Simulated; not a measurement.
Formation energy of Rb₂S

Level of theory: DFT, PBEsol, scalar-relativistic, no spin polarisation; plane waves to 420 eV with PAW datasets, Γ-centred 8×8×8 mesh, 0.05 eV Gaussian smearing. The datasets are the program's generated set soft_2.

The chain of runs began from a cell as deposited in COD, expanded in volume.

The structure is cubic, space group Fm-3m (No. 225). The conventional cell has a = 7.675 Å, b = 7.675 Å, c = 7.675 Å, α = 90.00°, β = 90.00°, γ = 90.00°. Rb (site symmetry -43m) has 4 S at 3.32 Å as nearest neighbours. S (site symmetry m-3m) has 8 Rb at 3.32 Å as nearest neighbours. (Neighbours are counted to 15 % beyond the shortest distance.)

The elements were computed in their standard states with the same datasets, cutoff and functional. Total energies depend on the potentials used, so only differences within one code and one set of settings carry meaning.

Energy of the relaxed cell (3 atoms, smearing extrapolated to zero): -7321.972 eV. Elements, in eV/atom: Rb -3216.988, S -884.892.

Question: What is the formation energy?

Answer: [-7321.972 − (2 × -3216.988 + 1 × -884.892)] / 3 = -1.03 eV/atom, or -100 kJ per mole of atoms.

The value is for 0 K, without zero-point energy. Uncorrected semilocal values for oxides, chalcogenides and halides often miss by tenths of an eV an atom. A negative value shows stability against the elements alone, not against other compounds or structures.

Formal charges Rb⁺, S²⁻ balance and leave closed shells on every ion, so a band insulator is expected, and the gap is 2.00 eV.

Semilocal functionals underestimate band gaps, commonly by a third or more.

Cost: the PBEsol single point behind this (3 atoms in its input) took 5.1 s of wall time on 4 threads (processor not recorded). The program was a development build.
